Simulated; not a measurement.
**NbN (rocksalt type): how the settings move a relaxation**

Aim: see which settings change the result for NbN (rocksalt type), by how much, and at what cost.

Program: an electronic-structure code. Level of theory: reference: DFT, PBE, PAW with the program's default frozen-core files, scalar-relativistic. These are calculated values, not measurements.

## 1. The system as given

It takes space group Fm-3m (No. 225, cubic). Conventional cell: a = 4.309 Å, b = 4.309 Å, c = 4.309 Å, α = 90.00°, β = 90.00°, γ = 90.00°. Nb (site symmetry m-3m) is surrounded by 6 N at 2.15 Å. Around N (site symmetry m-3m) lie 6 Nb at 2.15 Å.

Coordinates:

```cif
data_structure
_symmetry_space_group_name_H-M 'P 1'
_symmetry_Int_Tables_number 1
_cell_length_a 3.0468
_cell_length_b 3.0468
_cell_length_c 3.0468
_cell_angle_alpha 60.000
_cell_angle_beta 60.000
_cell_angle_gamma 60.000
_cell_volume 20.00
loop_
_atom_site_label
_atom_site_type_symbol
_atom_site_fract_x
_atom_site_fract_y
_atom_site_fract_z
_atom_site_occupancy
Nb1 Nb 0.00000 0.00000 0.00000 1
N1 N 0.50000 0.50000 0.50000 1
```

## 2. The reference run

input.yaml

```yaml
crystal:
  lattice:
    - [0.0, 2.15443469, 2.15443469]
    - [2.15443469, 0.0, 2.15443469]
    - [2.15443469, 2.15443469, 0.0]
  atoms:
    - { symbol: Nb, position: [0.0, 0.0, 0.0] }
    - { symbol: "N", position: [0.5, 0.5, 0.5] }
kpoints:
  mp_grid: { grid: [17, 17, 17] }
scf:
  occupations: { method: fermi_dirac, width: 0.1 }
hamiltonian:
  xc: pbe
  pseudopotentials: { kind: paw }
output:
  forces: true
  stress: true
relax:
  f_tol: 0.005
  max_steps: 40
  cell: {}
```

Started as:

```console
dft run input.yaml --threads 3 --pin off --max-ram 8192MiB --backend cpu --events-out ev --progress --plain --runs-dir out
```

## 3. Variant: eigensolver.kind davidson

input.yaml: that of step 2 with these lines changed.

```diff
@@ -12,2 +12,3 @@
   occupations: { method: fermi_dirac, width: 0.1 }
+  eigensolver: { kind: davidson }
 hamiltonian:
@@ -18,2 +19,6 @@
   stress: true
+  write_density: true
+  write_potential: true
+  elf: true
+  volumetric_format: npy
 relax:
```

**Question.** What will these runs give? Wanted: for each run, ending; energy change; pressure; gap; force.

As calculated:

```tsv
run	ending	energy change	pressure (GPa)	gap (eV)	force (eV/Å)	cycles	time
reference	converged	0	0.0	0.00	0.00	44	4.3 s
1: eigensolver.kind davidson	converged	0.0 meV/atom	0.0	0.00	0.00	44	5.2 s
```

Times don't compare one to one where runs were asked for different outputs or read a saved state (see the inputs); cycles may leave out searches for a lower state.

**Reading.** Energy and cycle count are those of the reference, so the change (solver) left the result and the number of cycles as they were.

**Sources of the measured values.**

Cubic niobium nitride is a superconductor whose nitrogen content varies, which affects both its lattice parameter and its transition temperature.

X-ray diffraction on polycrystalline films sputtered at $300\,^{\circ}\mathrm{C}$ gives $a = 4.42$ Å on silicon, $4.44$ Å on MgO and $4.46$ Å on steel [2]. The films were deposited on all substrates simultaneously [2], so the spread may owe more to stress than to composition. An epitaxial (111) film grown on GaN by molecular beam epitaxy has $a \approx 4.34$ Å [3]. The usual bulk value is roughly $4.4$ Å; the films on steel and GaN lie furthest from it, on opposite sides, and are poor references for the unstrained crystal.

The highest $T_\mathrm{c}$ in a series of magnetron-sputtered films, grown with varied power and nitrogen flow, is $15.5$ K, taken at zero resistance in a film about $300$ nm thick [4]. An experimental value quoted from earlier work is $14.94$ K [1]. A $2.9$ nm film on GaN has its resistive transition at $12.8$ K [3]; such thinness commonly lowers $T_\mathrm{c}$.

Raman spectra of zone-annealed single crystals show a low-frequency acoustic peak at $182$ cm$^{-1}$ at ambient pressure [1]. At $30$ GPa, in a diamond-anvil cell without a pressure medium, this peak lies at $186$ cm$^{-1}$ and the high-frequency optical peak at $572$ cm$^{-1}$ [1]. First-order Raman scattering is forbidden in ideal rock salt, so these peaks, probably activated by defects, are better compared with a phonon density of states than with zone-centre frequencies.

Sources

[1] "Pressure-induced phonon frequency shifts in transition-metal nitrides" (2004, arXiv:cond-mat/0401163)
[2] "Transition metal nitride thin films deposited at CMOS compatible temperatures for tunable optoelectronic and plasmonic devices" (2020, arXiv:2005.05185)
[3] "Momentum-resolved electronic band structure and offsets in an epitaxial NbN/GaN superconductor/semiconductor heterojunction" (2021, arXiv:2103.07021)
[4] "Anodization-based process for the fabrication of all niobium nitride Josephson junction structures" (2017, doi:10.3762/bjnano.8.58)

Run times: of two timed runs behind this (inputs of 2 atoms), the shorter took 4.3 s of wall time and the longer 5.2 s, on 3 threads of Intel Xeon 6975P-C (Granite Rapids). The hosts were shared, so the times are rough. The program was a development build.
